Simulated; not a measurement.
ZrO₂: O-17 NMR of the central transition

Cell: a computed structure from the Materials Project (it need not be an observed phase), atoms as given.

Space group Pnma (No. 62); a = 7.6661, b = 3.4478, c = 5.4258 Å.

| site | Wyckoff | site symmetry | x | y | z |
| --- | --- | --- | --- | --- | --- |
| Zr | 4c | .m. | 0.8304 | 0.2500 | 0.1440 |
| O5 | 4c | .m. | 0.1100 | 0.2500 | 0.1084 |
| O6 | 4c | .m. | 0.3566 | 0.7500 | 0.1309 |

One atom of each set is listed.

Method: Kohn–Sham DFT, PBE, plane waves and PAW, with spin–orbit coupling, 420 eV cutoff, Γ-centred 3×6×4 k-points, Fermi–Dirac smearing 0.02 eV.

O-17 has I = 5/2 and Q = -25.58 mb (Pyykkö 2018); at 11.7 T its Larmor frequency is ν₀ = 67.6 MHz. Only the quadrupole interaction is simulated: positions count from each site's isotropic chemical shift, and J coupling is left out, as are shift anisotropy and dipolar coupling, which fast spinning averages.

**Question.** Give C_Q, η, the quadrupolar product P_Q = |C_Q|(1 + η²/3)^½, the second-order isotropic shift and the breadth of the pattern (fast magic-angle spinning) for each O site.

**Answer.** 

```csv
site,first shell,C_Q (MHz),η,P_Q (MHz),δ_QIS (ppm),breadth (kHz)
O5,4 Zr at 2.15–2.25 Å,-0.838,0.66,0.896,-1.06,0.165
O6,3 Zr at 2.07–2.12 Å,0.909,0.17,0.914,-1.10,0.166
```

δ_QIS = −(ν_Q²/30ν₀²)[I(I+1) − 3/4](1 + η²/3) × 10⁶ ppm with ν_Q = 3|C_Q|/[2I(2I−1)]; it falls as 1/B₀² in ppm, and the breadth as 1/B₀ in kHz.

Hardware: 1 thread of Intel Xeon Platinum 8488C (Sapphire Rapids) (x86_64; 48 cores open to the job, memory cap 2.5 GiB, no GPU), a shared host with a load of 0.7 a core. Wall time 1.9 min, CPU time 1.9 min, peak memory 1.1 GiB.
